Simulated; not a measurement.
The system is HfB.

```xyz
2
Lattice="0.0000 2.3100 2.3100 2.3100 0.0000 2.3100 2.3100 2.3100 0.0000" Properties=species:S:1:pos:R:3 pbc="T T T"
Hf    2.3100    2.3100    2.3100
B     0.0000    0.0000    0.0000
```

```yaml
Program: an electronic-structure code
Task: relaxation of cell and atoms
Functional: r2SCAN
Potentials_or_basis: built-in PAW
Cutoff: "500 eV (not typed: the program's choice for these potentials)"
k_mesh: 10 × 10 × 10
Occupations: fermi-dirac, width 0.05 eV
Spin: no spin polarisation
Hubbard_terms: Hf d U = 2 eV
```

At the start: volume 12.33 Å³/atom.

Problem. How do energy, volume and symmetry change on relaxing?

Solution. It ends after 5 steps and the volume is 14.30 Å³/atom (+16.0 %); space group Fm-3m (No. 225, to 0.05 Å).

The path:
```csv
step,energy change (eV),largest force (eV/Å),volume (Å³)
1,0.0000,0.0000,24.65
2,-0.3600,0.0000,28.44
3,-0.3605,0.0000,28.57
4,-0.3605,0.0000,28.60
5,-0.3614,0.0000,28.60
```

Final structure:
```cif
data_structure
_symmetry_space_group_name_H-M 'P 1'
_symmetry_Int_Tables_number 1
_cell_length_a 3.4327
_cell_length_b 3.4327
_cell_length_c 3.4327
_cell_angle_alpha 60.000
_cell_angle_beta 60.000
_cell_angle_gamma 60.000
_cell_volume 28.60
loop_
_atom_site_label
_atom_site_type_symbol
_atom_site_fract_x
_atom_site_fract_y
_atom_site_fract_z
_atom_site_occupancy
Hf1 Hf 0.50000 0.50000 0.50000 1
B1 B 0.00000 0.00000 0.00000 1
```

Caveat: the volume moved by over 15 %; the plane-wave basis is chosen anew once the cell has moved, so the energies of steps on either side of that aren't comparable; U without spin polarisation on a metal has little footing; the PAW data sets come from PBE, with cores solved anew for the run's functional, which leaves a small shift of forces and pressure; the U is typed as a test and isn't derived for this compound.

Timing: the r2SCAN+U cell relaxation behind this (2 atoms in its input) took 4.1 s of wall time on 2 threads of AMD EPYC 9R45 (Zen 5), with a peak memory of 0.45 GiB. Launch command: `dft run input.yaml --threads 2 --pin off --max-ram 5632MiB --backend cpu --events-out ev --progress --plain --runs-dir out`. The host was shared, and the program was a development build.
